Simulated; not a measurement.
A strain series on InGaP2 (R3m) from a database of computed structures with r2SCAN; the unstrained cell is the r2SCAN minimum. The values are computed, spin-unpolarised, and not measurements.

Input of the unstrained run:
```yaml
crystal:
  lattice:
    - [2.0074247516, 1.1589872207, 6.5848576661]
    - [-2.0074247516, 1.1589872207, 6.5848576661]
    - [0.0, -2.3179744415, 6.5848576661]
  atoms:
    - { symbol: In, position: [0.5005805722, 0.5005805722, 0.5005805722] }
    - { symbol: Ga, position: [0.0002204303, 0.0002204303, 0.0002204303] }
    - { symbol: P, position: [0.1193221809, 0.1193221809, 0.1193221809] }
    - { symbol: P, position: [0.6298758166, 0.6298758166, 0.6298758166] }
kpoints:
  mp_grid: { grid: [8, 8, 8] }
  band_path:
    path:
      - [0.0, 0.0, 0.0]
      - [-0.5, -0.5, -0.5]
      - [-0.5, -0.1873191962, -0.8126808038]
      - [-0.1873191962, 0.1873191962, -0.5]
      - [0.0, 0.0, -0.5]
      - [0.0, 0.3436595981, -0.3436595981]
      - [-0.3436595981, 0.0, -0.6563404019]
      - [-0.5, 0.0, -0.5]
    npoints: 1
hamiltonian:
  xc: r2scan
scf:
  occupations: { method: fixed }
  n_extra_bands: 5
output:
  forces: true
  stress: true
  eigenvalues: true
  write_density: true
  write_potential: true
  elf: true
  volumetric_format: npy
```

Its main results, and the levels near the gap at the points of the path (eV from the Fermi energy, bands numbered from 0, names kept under strain):
```
Crystal: 4 atoms, lattice volume = 91.921 Å³
Basis set: ecut = 500 eV, 2383 PW (Γ), FFT grids on a1−a2, a2, −a2+a3
Symmetry: 6 space group operations
Space group: R3m (ITA 160)
k-points: 65 of 512 (time reversal used)
Free energy (F): -10922.055691 eV
Fermi energy:    6.820782 eV
--- Forces (eV/Å), atoms counted from 1 ---
  atom   1  In      0.00000      0.00000      0.00186
  atom   2  Ga      0.00000      0.00000      0.00132
  atom   3  P       0.00000      0.00000    -0.00036
  atom   4  P       0.00000      0.00000    -0.00283
--- Stress (GPa, compression-positive) ---
       -0.029693       0.000000       0.000000
        0.000000      -0.029693       0.000000
        0.000000       0.000000       0.030989
  P = ⅓ Tr σ = -0.0095 GPa (-0.095 kbar)
```
```tsv
point	band_15	band_16	band_17	band_18	band_19	band_20
Γ	-0.207	0.000	0.000	1.084	2.100	4.089
T	-1.050	-0.396	-0.396	1.548	2.837	4.583
H₂	-3.455	-2.254	-1.996	2.869	2.984	5.139
H₀	-3.455	-2.254	-1.996	2.869	2.984	5.139
L	-3.067	-2.304	-1.708	2.245	3.182	4.742
S₀	-3.381	-2.358	-1.984	2.630	3.856	4.479
S₂	-3.381	-2.358	-1.984	2.630	3.856	4.479
F	-2.688	-1.205	-1.078	1.572	1.921	2.297
```

Another run changes these blocks:
```yaml
crystal:
  lattice:
    - [2.0220789523, 1.1589872207, 6.5848576661]
    - [-2.0220789523, 1.1589872207, 6.5848576661]
    - [0.0, -2.3179744415, 6.5848576661]
  atoms:
    - { symbol: In, position: [0.5011245349, 0.5011245349, 0.4990766217] }
    - { symbol: Ga, position: [0.0001854794, 0.0001854794, 0.0001988189] }
    - { symbol: P, position: [0.1191686963, 0.1191686963, 0.1200107551] }
    - { symbol: P, position: [0.6295202894, 0.6295202894, 0.6307128043] }
output:
  forces: true
  stress: true
  eigenvalues: true
```

```
Crystal: 4 atoms, lattice volume = 92.592 Å³
Basis set: ecut = 500 eV, 2399 PW (Γ), FFT grids on a1−a3, a2−a3, a3
Symmetry: 2 space group operations
Space group: Cm (ITA 8)
k-points: 150 of 512 (time reversal used)
Free energy (F): -10922.053490 eV
Fermi energy:    6.740346 eV
--- Forces (eV/Å), atoms counted from 1 ---
  atom   1  In      0.00000    -0.00167    -0.00230
  atom   2  Ga      0.00000      0.00087      0.00249
  atom   3  P       0.00000      0.00180      0.00195
  atom   4  P       0.00000    -0.00100    -0.00215
--- Stress (GPa, compression-positive) ---
       -1.013088       0.000000       0.000000
        0.000000      -0.359288       0.086179
        0.000000       0.086179      -0.246142
  P = ⅓ Tr σ = -0.5395 GPa (-5.395 kbar)
```
```tsv
point	band_15	band_16	band_17	band_18	band_19	band_20
Γ	-0.204	-0.047	0.000	1.023	2.043	4.041
T	-1.040	-0.450	-0.396	1.490	2.768	4.540
H₂	-3.442	-2.238	-1.977	2.881	2.992	5.081
H₀	-3.434	-2.234	-1.976	2.865	2.988	5.131
L	-3.040	-2.333	-1.761	2.178	3.093	4.756
S₀	-3.358	-2.337	-1.966	2.631	3.852	4.489
S₂	-3.358	-2.337	-1.966	2.631	3.852	4.489
F	-2.666	-1.190	-1.065	1.577	1.931	2.299
```

Question: Which strain is this, and what did it do?

Answer: Uniaxial +0.73 % along x, other directions held, atoms relaxed again. r2SCAN: the gap goes from 1.084 to 1.023 eV (-0.061 eV); with r2SCAN the top three valence levels at Γ, grouped 2+1 from the top over 207 meV, become 1+1+1 over 204 meV.

Biaxial -3.98 % in x and y, z held. The input changes in these blocks:
```yaml
crystal:
  lattice:
    - [1.9275292465, 1.1128595293, 6.5848576661]
    - [-1.9275292465, 1.1128595293, 6.5848576661]
    - [0.0, -2.2257190587, 6.5848576661]
  atoms:
    - { symbol: In, position: [0.5024370216, 0.5024370216, 0.5024370216] }
    - { symbol: Ga, position: [0.0006840777, 0.0006840777, 0.0006840777] }
    - { symbol: P, position: [0.11767803, 0.11767803, 0.11767803] }
    - { symbol: P, position: [0.6291998708, 0.6291998708, 0.6291998708] }
output:
  forces: true
  stress: true
  eigenvalues: true
```

```
Crystal: 4 atoms, lattice volume = 84.750 Å³
Basis set: ecut = 500 eV, 2149 PW (Γ), FFT grids on a1−a3, a2−a3, a3
Symmetry: 6 space group operations
Space group: R3m (ITA 160)
k-points: 65 of 512 (time reversal used)
Free energy (F): -10921.875453 eV
Fermi energy:    8.074462 eV
--- Forces (eV/Å), atoms counted from 1 ---
  atom   1  In      0.00000      0.00000      0.00032
  atom   2  Ga      0.00000      0.00000    -0.00233
  atom   3  P       0.00000      0.00000    -0.00192
  atom   4  P       0.00000      0.00000      0.00391
--- Stress (GPa, compression-positive) ---
        8.629945       0.000000       0.000000
        0.000000       8.629945       0.000000
        0.000000       0.000000       4.098111
  P = ⅓ Tr σ = 7.1193 GPa (71.193 kbar)
```
```tsv
point	band_15	band_16	band_17	band_18	band_19	band_20
Γ	-0.626	0.000	0.000	1.443	2.320	3.908
T	-1.251	-0.374	-0.374	1.940	3.332	4.476
H₂	-3.920	-2.775	-2.539	2.437	2.564	5.149
H₀	-3.920	-2.775	-2.539	2.437	2.564	5.149
L	-3.654	-2.704	-1.865	2.111	3.203	4.400
S₀	-3.873	-2.884	-2.525	2.190	3.577	4.022
S₂	-3.873	-2.884	-2.525	2.190	3.577	4.022
F	-3.058	-1.693	-1.269	1.349	1.516	2.199
```

r2SCAN: the gap goes from 1.084 to 1.349 eV (+0.265 eV); it turns from direct (Γ) to indirect (Γ → F); with r2SCAN the top three valence levels at Γ, grouped 2+1 from the top over 207 meV, become 2+1 over 626 meV.

Xy shear, engineering strain (angle) -1.18 %. The input changes in these blocks:
```yaml
crystal:
  lattice:
    - [2.000586727, 1.1471434147, 6.5848576661]
    - [-2.0142627762, 1.1708310267, 6.5848576661]
    - [0.0136760492, -2.3179744415, 6.5848576661]
  atoms:
    - { symbol: In, position: [0.4986619912, 0.5024959397, 0.500599648] }
    - { symbol: Ga, position: [0.0002337576, 0.0001945237, 0.000249172] }
    - { symbol: P, position: [0.1200722161, 0.118581626, 0.1192983105] }
    - { symbol: P, position: [0.6310310351, 0.6287269106, 0.6298518695] }
output:
  forces: true
  stress: true
  eigenvalues: true
```

```
Crystal: 4 atoms, lattice volume = 91.918 Å³
Basis set: ecut = 500 eV, 2369 PW (Γ), FFT grids on a1−a3, −a1+a2, a1
Symmetry: 1 space group operations
Space group: P1 (ITA 1)
k-points: 260 of 512 (time reversal used)
Free energy (F): -10922.053861 eV
Fermi energy:    6.860286 eV
--- Forces (eV/Å), atoms counted from 1 ---
  atom   1  In      0.00019      0.00003      0.00010
  atom   2  Ga    -0.00244      0.00002    -0.00010
  atom   3  P     -0.00015    -0.00004      0.00143
  atom   4  P       0.00240    -0.00001    -0.00145
--- Stress (GPa, compression-positive) ---
       -0.033361       0.542636      -0.144003
        0.542636      -0.023830      -0.000810
       -0.144003      -0.000810       0.036060
  P = ⅓ Tr σ = -0.0070 GPa (-0.070 kbar)
```
```tsv
point	band_15	band_16	band_17	band_18	band_19	band_20
Γ	-0.248	-0.078	0.000	1.044	2.059	4.002
T	-1.058	-0.480	-0.391	1.508	2.796	4.504
H₂	-3.486	-2.290	-2.034	2.813	2.941	5.142
H₀	-3.493	-2.294	-2.034	2.827	2.948	5.093
L	-3.107	-2.342	-1.747	2.207	3.143	4.702
S₀	-3.433	-2.409	-2.016	2.611	3.805	4.435
S₂	-3.406	-2.387	-2.029	2.570	3.827	4.442
F	-2.685	-1.239	-1.061	1.595	1.876	2.315
```

r2SCAN: the gap goes from 1.084 to 1.044 eV (-0.040 eV); with r2SCAN the top three valence levels at Γ, grouped 2+1 from the top over 207 meV, become 1+1+1 over 248 meV.

Uniaxial +3.36 % along y, other directions held. The input changes in these blocks:
```yaml
crystal:
  lattice:
    - [2.0074247516, 1.1979291913, 6.5848576661]
    - [-2.0074247516, 1.1979291913, 6.5848576661]
    - [0.0, -2.3958583827, 6.5848576661]
  atoms:
    - { symbol: In, position: [0.4970842998, 0.4970842998, 0.5055712705] }
    - { symbol: Ga, position: [0.000502694, 0.000502694, -0.0005624723] }
    - { symbol: P, position: [0.1209339862, 0.1209339862, 0.117876186] }
    - { symbol: P, position: [0.63147802, 0.63147802, 0.6271140158] }
```

```
Crystal: 4 atoms, lattice volume = 95.010 Å³
Basis set: ecut = 500 eV, 2435 PW (Γ), FFT grids on a1−a2, a2, −a2+a3
Symmetry: 2 space group operations
Space group: Cm (ITA 8)
k-points: 150 of 512 (time reversal used)
Free energy (F): -10922.012861 eV
Fermi energy:    6.460826 eV
--- Forces (eV/Å), atoms counted from 1 ---
  atom   1  In      0.00000    -0.00070    -0.00167
  atom   2  Ga      0.00000    -0.00215      0.00009
  atom   3  P       0.00000      0.00030      0.00131
  atom   4  P       0.00000      0.00256      0.00026
--- Stress (GPa, compression-positive) ---
       -1.344942       0.000000       0.000000
        0.000000      -4.299575      -0.370397
        0.000000      -0.370398      -1.152246
  P = ⅓ Tr σ = -2.2656 GPa (-22.656 kbar)
```
```tsv
point	band_15	band_16	band_17	band_18	band_19	band_20
Γ	-0.225	-0.188	0.000	0.802	1.816	3.878
T	-1.001	-0.640	-0.395	1.290	2.507	4.406
H₂	-3.375	-2.172	-1.903	2.860	3.016	4.984
H₀	-3.409	-2.189	-1.915	2.942	3.013	4.801
L	-2.992	-2.093	-1.566	2.398	3.312	4.679
S₀	-3.315	-2.299	-1.888	2.692	3.792	4.496
S₂	-3.315	-2.299	-1.888	2.692	3.792	4.496
F	-2.545	-1.190	-1.152	1.393	1.907	2.201
```

r2SCAN: the gap goes from 1.084 to 0.802 eV (-0.282 eV); with r2SCAN the top three valence levels at Γ, grouped 2+1 from the top over 207 meV, become 1+1+1 over 225 meV.

Spin-orbit coupling is left out, which matters wherever the heavy atoms make up the band edges.

The splittings at Γ are without spin-orbit coupling, which regroups them where it is of like size or larger.

Time and hardware: 5 timed runs behind this (r2SCAN single point; inputs of 4 atoms) took 12 to 40 s of wall time each (median 27 s), on 4 threads of Arm Neoverse V1. Launch command: `dft run input.yaml --threads 4 --pin off --max-ram 4608MiB --backend cpu --events-out ev --progress --plain --runs-dir out`. The hosts were shared with other jobs. The program was a development build.
